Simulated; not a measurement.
Ti2Pd: equation of state with LDA

Ti2Pd:

```
CELL_PARAMETERS angstrom
-1.54500 1.54500 5.02700
1.54500 -1.54500 5.02700
1.54500 1.54500 -5.02700
ATOMIC_POSITIONS crystal
Pd 0.00000 0.00000 0.00000
Ti 0.66000 0.66000 0.00000
Ti 0.34000 0.34000 0.00000
```

* Program: an electronic-structure code
* Task: equation of state
* Functional: LDA
* Potentials or basis: all-electron LAPW, scalar-relativistic
* Basis error allowed: 0.002 eV/atom
* k mesh: 12 × 12 × 12
* Occupations: fermi-dirac, width 0.05 eV
* Spin: no spin polarisation

| Property | Result |
| --- | --- |
| Equilibrium volume | 15.17 Å³/atom |
| Bulk modulus at fixed shape and positions | 171 GPa |
| Pressure derivative of the bulk modulus | 4.4 |

Energy against volume, from the lowest point:
| volume (Å³/atom) | energy (meV/atom) |
| --- | --- |
| 15.039 | 0.00 |
| 15.359 | 0.73 |
| 15.679 | 8.16 |
| 15.999 | 21.58 |
| 16.319 | 40.38 |
| 16.639 | 63.92 |
| 16.959 | 91.75 |

All runs of the series together: 4.7 min on 2 threads of AMD EPYC 7R43 64-Core Processor (Zen 3) (shared host).

Caveat: the cell was scaled at fixed shape and fractional positions, which overstates the stiffness of a crystal with free parameters, most of all of layers and chains.
